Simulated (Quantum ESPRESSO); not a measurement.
# HfN (Fm-3m) in Quantum ESPRESSO: notebook, part 2 of 4

Quantum ESPRESSO 7.5. The steps go on from the part before.

### Step 3. Phonons, LDA, target pressure 10 GPa, at which the enthalpy is minimised

Contents of pw.in:

```
&CONTROL
  calculation = 'scf'
  prefix = 'pwscf'
  outdir = './tmp'
  pseudo_dir = './pseudo'
  tprnfor = .true.
  tstress = .true.
  disk_io = 'low'
/
&SYSTEM
  ibrav = 0
  nat = 2
  ntyp = 2
  ecutwfc = 45
  ecutrho = 360
  nbnd = 15
  occupations = 'smearing'
  smearing = 'mv'
  degauss = 0.01469973
/
&ELECTRONS
  conv_thr = 4d-10
  electron_maxstep = 120
  mixing_beta = 0.5
/
ATOMIC_SPECIES
Hf   178.4900 hf_lda_v1.uspp.F.UPF
N     14.0070 n_lda_v1.2.uspp.F.UPF
CELL_PARAMETERS angstrom
   0.0000000000    2.2560000000    2.2560000000
   2.2560000000    0.0000000000    2.2560000000
   2.2560000000    2.2560000000    0.0000000000
ATOMIC_POSITIONS crystal
Hf     0.0000000000    0.0000000000    0.0000000000
N      0.5000000000    0.5000000000    0.5000000000
K_POINTS automatic
10 10 10 0 0 0
```

Contents of relax.in:

```
&CONTROL
  calculation = 'vc-relax'
  prefix = 'pwscf'
  outdir = './tmp'
  pseudo_dir = './pseudo'
  tprnfor = .true.
  tstress = .true.
  disk_io = 'low'
  nstep = 40
  forc_conv_thr = 0.0001
  etot_conv_thr = 1d-06
/
&SYSTEM
  ibrav = 0
  nat = 2
  ntyp = 2
  ecutwfc = 45
  ecutrho = 360
  nbnd = 15
  occupations = 'smearing'
  smearing = 'mv'
  degauss = 0.01469973
/
&ELECTRONS
  conv_thr = 4d-10
  electron_maxstep = 120
  mixing_beta = 0.5
/
&IONS
  ion_dynamics = 'bfgs'
/
&CELL
  cell_dynamics = 'bfgs'
  press = 100
  press_conv_thr = 0.2
/
ATOMIC_SPECIES
Hf   178.4900 hf_lda_v1.uspp.F.UPF
N     14.0070 n_lda_v1.2.uspp.F.UPF
CELL_PARAMETERS angstrom
   0.0000000000    2.2560000000    2.2560000000
   2.2560000000    0.0000000000    2.2560000000
   2.2560000000    2.2560000000    0.0000000000
ATOMIC_POSITIONS crystal
Hf     0.0000000000    0.0000000000    0.0000000000
N      0.5000000000    0.5000000000    0.5000000000
K_POINTS automatic
10 10 10 0 0 0
```

Contents of scf2.in:

```
&CONTROL
  calculation = 'scf'
  prefix = 'pwscf'
  outdir = './tmp'
  pseudo_dir = './pseudo'
  tprnfor = .true.
  tstress = .true.
  disk_io = 'low'
/
&SYSTEM
  ibrav = 0
  nat = 2
  ntyp = 2
  ecutwfc = 45
  ecutrho = 360
  nbnd = 15
  occupations = 'smearing'
  smearing = 'mv'
  degauss = 0.01469973
/
&ELECTRONS
  conv_thr = 1d-13
  electron_maxstep = 120
  mixing_beta = 0.5
  startingpot = 'file'
  startingwfc = 'file'
/
ATOMIC_SPECIES
Hf   178.4900 hf_lda_v1.uspp.F.UPF
N     14.0070 n_lda_v1.2.uspp.F.UPF
CELL_PARAMETERS angstrom
   0.0000000000    2.2103044417    2.2103044417
   2.2103044417    0.0000000000    2.2103044417
   2.2103044417    2.2103044417    0.0000000000
ATOMIC_POSITIONS crystal
Hf     0.0000000000    0.0000000000    0.0000000000
N      0.5000000000    0.5000000000    0.5000000000
K_POINTS automatic
10 10 10 0 0 0
```

Contents of ph.in:

```
phonons of HfN
&INPUTPH
  prefix = 'pwscf'
  outdir = './tmp'
  tr2_ph = 1d-18
  fildyn = 'dyn'
  niter_ph = 90
  alpha_mix(1) = 0.4
/
0.0000000000 0.0000000000 0.0000000000
```

Contents of dynmat.in:

```
&INPUT
  fildyn = 'dyn'
  asr = 'crystal'
  filout = 'dynmat.disp'
  fileig = 'dynmat.eig'
/
```

Potentials or basis: GBRV 1.5 LDA.

The run is started by

```console
$ OMP_NUM_THREADS=1 pw.x -in pw.in > pw.out
$ OMP_NUM_THREADS=1 pw.x -in relax.in > relax.out
$ OMP_NUM_THREADS=1 pw.x -in scf2.in > scf2.out
$ OMP_NUM_THREADS=1 ph.x -in ph.in > ph.out
$ OMP_NUM_THREADS=1 dynmat.x -in dynmat.in > dynmat.out
```

pw.out:

```text
This program is part of the open-source Quantum ESPRESSO suite
     for quantum simulation of materials; please cite
         "P. Giannozzi et al., J. Phys.:Condens. Matter 21 395502 (2009);
         "P. Giannozzi et al., J. Phys.:Condens. Matter 29 465901 (2017);
         "P. Giannozzi et al., J. Chem. Phys. 152 154105 (2020);
     in publications or presentations arising from this work. More details at

     Message from routine setup:
     using ibrav=0 with symmetry is DISCOURAGED, use correct ibrav instead

     G-vector sticks info
     --------------------
     sticks:   dense  smooth     PW     G-vecs:    dense   smooth      PW
     Sum         913     451    151                17933     6303    1243

     Using Slab Decomposition

     bravais-lattice index     =            0
     lattice parameter (alat)  =       6.0291  a.u.
     unit-cell volume          =     154.9687 (a.u.)^3
     number of atoms/cell      =            2
     number of atomic types    =            2
     number of electrons       =        17.00
     number of Kohn-Sham states=           15
     kinetic-energy cutoff     =      45.0000  Ry
     charge density cutoff     =     360.0000  Ry
     scf convergence threshold =      4.0E-10
     mixing beta               =       0.5000
     number of iterations used =            8  plain     mixing
     Exchange-correlation= SLA  PZ   NOGX NOGC
                           (   1   1   0   0   0   0   0)

     celldm(1)=   6.029107  celldm(2)=   0.000000  celldm(3)=   0.000000
     celldm(4)=   0.000000  celldm(5)=   0.000000  celldm(6)=   0.000000

     crystal axes: (cart. coord. in units of alat)
               a(1) = (   0.000000   0.707107   0.707107 )
               a(2) = (   0.707107   0.000000   0.707107 )
               a(3) = (   0.707107   0.707107   0.000000 )

     reciprocal axes: (cart. coord. in units 2 pi/alat)
               b(1) = ( -0.707107  0.707107  0.707107 )
               b(2) = (  0.707107 -0.707107  0.707107 )
               b(3) = (  0.707107  0.707107 -0.707107 )

     PseudoPot. # 1 for Hf read from file:
     hf_lda_v1.uspp.F.UPF
     Pseudo is Ultrasoft + core correction, Zval = 12.0
     Generated by new atomic code, or converted to UPF format
     Using radial grid of  921 points,  8 beta functions with:
                l(1) =   0
                l(2) =   0
                l(3) =   0
                l(4) =   1
                l(5) =   1
                l(6) =   2
                l(7) =   2
                l(8) =   3
     Q(r) pseudized with  6 coefficients,  rinner =    1.200   1.200   1.200
                                                       1.200   1.200   1.200
                                                       1.200

     PseudoPot. # 2 for N  read from file:
     n_lda_v1.2.uspp.F.UPF
     Pseudo is Ultrasoft + core correction, Zval =  5.0
     Generated by new atomic code, or converted to UPF format
     Using radial grid of  729 points,  4 beta functions with:
                l(1) =   0
                l(2) =   0
                l(3) =   1
                l(4) =   1
     Q(r) pseudized with  8 coefficients,  rinner =    0.900   0.900   0.900

     atomic species   valence    mass     pseudopotential
     Hf               12.00   178.49000     Hf( 1.00)
     N                 5.00    14.00700     N ( 1.00)

     48 Sym. Ops., with inversion, found

   Cartesian axes

     site n.     atom                  positions (alat units)
         1        Hf     tau(   1) = (   0.0000000   0.0000000   0.0000000  )
         2        N      tau(   2) = (   0.7071068   0.7071068   0.7071068  )

     number of k points=    47  Marzari-Vanderbilt smearing, width (Ry)=  0.0147
                       cart. coord. in units 2pi/alat
        k(    1) = (   0.0000000   0.0000000   0.0000000), wk =   0.0020000
        k(    2) = (   0.0707107   0.0707107  -0.0707107), wk =   0.0160000
        k(    3) = (   0.1414214   0.1414214  -0.1414214), wk =   0.0160000
        k(    4) = (   0.2121320   0.2121320  -0.2121320), wk =   0.0160000
        k(    5) = (   0.2828427   0.2828427  -0.2828427), wk =   0.0160000
        k(    6) = (  -0.3535534  -0.3535534   0.3535534), wk =   0.0080000
[... 39 lines left out ...]
        k(   46) = (  -0.0707107  -0.3535534   0.6363961), wk =   0.0480000
        k(   47) = (  -0.7071068   0.2828427   0.0000000), wk =   0.0240000

     Dense  grid:    17933 G-vectors     FFT dimensions: (  40,  40,  40)

     Smooth grid:     6303 G-vectors     FFT dimensions: (  25,  25,  25)

     Initial potential from superposition of free atoms

     starting charge      15.0000, renormalised to      17.0000

     negative rho (up, down):  1.226E-01 0.000E+00
     Starting wfcs are   17 randomized atomic wfcs

     Self-consistent Calculation

     iteration #  1     ecut=    45.00 Ry     beta= 0.50
     Davidson diagonalization with overlap
     ethr =  1.00E-02,  avg # of iterations =  2.9

     negative rho (up, down):  1.123E-01 0.000E+00

     total energy              =    -178.72796829 Ry
     estimated scf accuracy    <       1.52959947 Ry

     iteration #  2     ecut=    45.00 Ry     beta= 0.50
     Davidson diagonalization with overlap
     ethr =  9.00E-03,  avg # of iterations =  2.0

     negative rho (up, down):  1.119E-01 0.000E+00

     total energy              =    -178.95190400 Ry
     estimated scf accuracy    <       0.39639667 Ry
[... 64 lines left out ...]
     iteration # 10     ecut=    45.00 Ry     beta= 0.50
     Davidson diagonalization with overlap
     ethr =  1.70E-11,  avg # of iterations =  2.3

     negative rho (up, down):  1.134E-01 0.000E+00

     total energy              =    -179.02504486 Ry
     estimated scf accuracy    <          7.9E-10 Ry

     iteration # 11     ecut=    45.00 Ry     beta= 0.50
     Davidson diagonalization with overlap
     ethr =  4.65E-12,  avg # of iterations =  1.6

     negative rho (up, down):  1.134E-01 0.000E+00

     End of self-consistent calculation

          k = 0.0000 0.0000 0.0000 (   749 PWs)   bands (ev):

   -44.0079 -12.4222 -12.4222 -12.4222   1.2808  15.5814  15.5814  15.5814
    18.1782  18.1782  18.1782  20.4991  20.4991  20.5392  28.1313

          k = 0.0707 0.0707-0.0707 (   803 PWs)   bands (ev):

   -44.0019 -12.5262 -12.4313 -12.4313   1.5151  14.6618  15.0251  15.0251
    18.4217  18.5075  18.5075  21.2183  21.2472  21.2472  28.8922

          k = 0.1414 0.1414-0.1414 (   800 PWs)   bands (ev):

   -43.9862 -12.7867 -12.4538 -12.4538   2.1459  12.9889  14.0155  14.0155
    18.8276  19.3277  19.3277  22.6339  22.9291  22.9291  30.7191

          k = 0.2121 0.2121-0.2121 (   790 PWs)   bands (ev):

   -43.9666 -13.0902 -12.4814 -12.4814   2.9879  11.3744  13.1333  13.1333
    19.5672  20.4899  20.4899  23.8439  24.8567  24.8567  31.5529
[... 118 lines left out ...]
   -43.9320 -13.1810 -12.7116 -12.7116   2.5129  12.5780  14.8418  14.8418
    14.9539  22.3983  23.6076  23.8118  23.8118  27.3682  28.7638

          k =-0.0707-0.6364 0.6364 (   782 PWs)   bands (ev):

   -43.9260 -13.2080 -12.7759 -12.7202   2.5422  12.9809  13.8772  14.6023
    15.8114  23.1064  23.6651  23.8773  24.4412  26.7778  28.2480

          k = 0.0000-0.5657 0.5657 (   782 PWs)   bands (ev):

   -43.9247 -13.1515 -12.9024 -12.6883   2.8048  12.7709  13.1234  13.9698
    16.9718  22.8998  23.3933  24.4593  24.8040  26.9636  29.0933

          k =-0.7071 0.0000 0.0000 (   790 PWs)   bands (ev):

   -43.9240 -13.2426 -12.7417 -12.7417   2.3959  13.2189  14.7222  14.9204
    14.9204  22.6527  24.1137  24.1137  24.2748  26.5106  27.6457

          k = 0.2828 0.1414 0.0000 (   802 PWs)   bands (ev):

   -43.9737 -12.8693 -12.5717 -12.4822   2.4877  12.0104  13.8174  14.2374
    17.7246  20.4927  21.1057  21.4595  23.0562  25.7233  32.0687

          k = 0.3536 0.2121-0.0707 (   795 PWs)   bands (ev):

   -43.9566 -13.0745 -12.6417 -12.5111   3.0545  11.2530  13.0711  13.6153
    18.3556  21.2444  22.1608  22.6367  24.5266  26.8953  31.3166

          k =-0.2828-0.4243 0.5657 (   794 PWs)   bands (ev):

   -43.9428 -13.2422 -12.6761 -12.5480   3.5290  10.6790  12.6761  13.0587
    19.3639  22.0612  22.1699  24.1473  25.9172  27.5455  29.8067

          k =-0.2121-0.3536 0.4950 (   794 PWs)   bands (ev):

   -43.9375 -13.3059 -12.6845 -12.5657   3.7160  10.4536  12.6963  12.7146
    20.5293  20.9984  22.6712  24.9737  26.7572  27.4646  29.4102
[... 28 lines left out ...]
   -43.9312 -13.1654 -12.7594 -12.7062   2.7293  12.4278  13.8120  13.9426
    16.5381  22.8937  23.2144  23.7518  24.5944  27.4274  28.8528

          k =-0.0707-0.4950 0.6364 (   775 PWs)   bands (ev):

   -43.9259 -13.1411 -12.8728 -12.7140   2.8946  12.5521  13.1567  13.6155
    17.5156  22.0876  23.8321  23.9963  25.1836  27.4867  29.2709

          k = 0.0000-0.4243 0.5657 (   789 PWs)   bands (ev):

   -43.9266 -13.0327 -13.0279 -12.6688   3.1575  11.8623  13.0836  13.2447
    18.8725  20.9947  23.3832  24.3592  25.5329  28.5909  30.4429

          k =-0.7071 0.1414 0.0000 (   782 PWs)   bands (ev):

   -43.9240 -13.1963 -12.7911 -12.7548   2.6041  13.1671  13.7678  13.9251
    16.4324  23.0453  23.3343  24.1194  24.8552  26.6925  28.4824

          k =-0.1414-0.4243 0.7071 (   776 PWs)   bands (ev):

   -43.9291 -13.1167 -12.8829 -12.6873   3.1272  11.8833  13.1045  13.2491
    18.6513  21.1666  23.5884  23.7144  25.8506  28.3807  29.6157

          k =-0.0707-0.3536 0.6364 (   778 PWs)   bands (ev):

   -43.9259 -13.0693 -12.9523 -12.7210   3.1376  12.0020  13.0859  13.1738
    19.7442  19.8221  23.8423  24.3890  25.0627  29.0014  30.2973

          k =-0.7071 0.2828 0.0000 (   778 PWs)   bands (ev):

   -43.9239 -13.0737 -12.9189 -12.7760   2.9766  12.6036  13.1056  13.2406
    18.5224  20.8760  24.0201  24.1285  24.8628  28.4901  30.1595

     the Fermi energy is    18.5986 ev

!    total energy              =    -179.02504486 Ry
     estimated scf accuracy    <          1.7E-12 Ry
     smearing contrib. (-TS)   =      -0.00010296 Ry
     internal energy E=F+TS    =    -179.02494189 Ry

     The total energy is F=E-TS. E is the sum of the following terms:
     one-electron contribution =      -5.16145313 Ry
     hartree contribution      =      13.20441269 Ry
     xc contribution           =     -80.85602607 Ry
     ewald contribution        =    -106.21187538 Ry

     convergence has been achieved in  11 iterations

     negative rho (up, down):  1.134E-01 0.000E+00

     Forces acting on atoms (cartesian axes, Ry/au):

     atom    1 type  1   force =    -0.00000000    0.00000000   -0.00000000
     atom    2 type  2   force =    -0.00000000    0.00000000    0.00000000

     Total force =     0.000000     Total SCF correction =     0.000000

     Computing stress (Cartesian axis) and pressure

     negative rho (up, down):  1.134E-01 0.000E+00
          total   stress  (Ry/bohr**3)                   (kbar)     P=      -89.67
  -0.00060954  -0.00000000  -0.00000000          -89.67       -0.00       -0.00
  -0.00000000  -0.00060954  -0.00000000           -0.00      -89.67       -0.00
  -0.00000000  -0.00000000  -0.00060954           -0.00       -0.00      -89.67

=------------------------------------------------------------------------------=
   JOB DONE.
=------------------------------------------------------------------------------=
```

It took 3.2 min on 1 thread of Arm Neoverse V1, shared host; peak memory 0.17 GiB.

What came out:

* Free energy: -2435.7567 eV
* Relaxed volume: 10.80 Å³/atom
* Relaxed cell: a = 3.126 Å, b = 3.126 Å, c = 3.126 Å, α = 60.00°, β = 60.00°, γ = 60.00°
* Space group after relaxing (to 0.05 Å): Fm-3m (No. 225)
* Pressure after relaxing: 9.9 GPa
* Band gap on the k mesh: none (metal or under the smearing width)
* Highest phonon frequency at Γ: 542 cm⁻¹

Step by step:
| step | energy change (eV) | largest force (eV/Å) | pressure (GPa) | volume (Å³) |
| --- | --- | --- | --- | --- |
| 1 | 0.0000 | 0.0000 | -8.97 | 22.96 |
| 2 | 0.0824 | 0.0000 | 23.97 | 20.81 |
| 3 | -0.0042 | 0.0000 | 8.74 | 21.67 |
| 4 | 0.0001 | 0.0000 | 9.93 | 21.60 |
| 5 | 0.0004 | 0.0000 | 10.00 | 21.60 |

Final structure:
```cif
data_structure
_symmetry_space_group_name_H-M 'P 1'
_symmetry_Int_Tables_number 1
_cell_length_a 3.1258
_cell_length_b 3.1258
_cell_length_c 3.1258
_cell_angle_alpha 60.000
_cell_angle_beta 60.000
_cell_angle_gamma 60.000
_cell_volume 21.60
loop_
_atom_site_label
_atom_site_type_symbol
_atom_site_fract_x
_atom_site_fract_y
_atom_site_fract_z
_atom_site_occupancy
Hf1 Hf 0.00000 0.00000 0.00000 1
N1 N 0.50000 0.50000 0.50000 1
```

Phonon frequencies in cm⁻¹ (negative: imaginary):
```
              q point           frequencies
(0.000, 0.000, 0.000)  -5 -5 -5 542 542 542
```

Optical modes at Γ, degenerate ones joined:
```
cm⁻¹  components  symmetry  active in
 542           3       T1u         IR
```

Caveat: the cell is more than 3 GPa from zero pressure, which shifts response properties. Spin-orbit coupling is left out, which matters for the levels of Hf.

(Part 2 of 4 ends here.)
